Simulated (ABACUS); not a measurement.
ZnS:

```
Zn S
1.0
     0.00000    2.70200    2.70200
     2.70200    0.00000    2.70200
     2.70200    2.70200    0.00000
Zn S
1 1
Cartesian
  4.0530 4.0530 4.0530
  0.0000 0.0000 0.0000
```

| Quantity | Value |
| --- | --- |
| Program | ABACUS 3.10.1 |
| Task | single point |
| Functional | PBE |
| Potentials or basis | PseudoDojo NC SR 0.4.1 PBE standard |
| Cutoff | 1143 eV |
| Density cutoff | 4572 eV |
| Basis | plane waves |
| k mesh | 9 × 9 × 9 |
| Occupations | fermi-dirac, width 0.05 eV |
| Spin | no spin polarisation |

On this cell: largest force zero by symmetry; band gap on the k mesh 2.11 eV, direct.

The same run follows on a disturbed copy (atoms moved at random, drawn with an rms of 0.05 Å):

```
Zn S
1.0
     0.00000    2.70200    2.70200
     2.70200    0.00000    2.70200
     2.70200    2.70200    0.00000
Zn S
1 1
Direct
  0.73972 0.74373 0.74780
  0.99096 0.01185 0.98815
```

Problem. What does the disturbed cell give?

Solution. The energy moves by +5.8 meV/atom; largest force 0.391 eV/Å; band gap on the k mesh 2.07 eV, direct.

Forces on the atoms (eV/Å):
```
Zn   0.162 -0.162  0.317
S   -0.162  0.162 -0.317
```

Run times: of two timed runs behind this (PBE single point; inputs of 2 atoms), the shorter needed 18 s of wall time and the longer 3.2 min, on 4 MPI ranks of Intel Xeon Platinum 8259CL (Skylake/Cascade Lake). Launch command: `OMP_NUM_THREADS=1 mpirun -np 4 abacus > log`. The hosts were shared, so the times are rough.
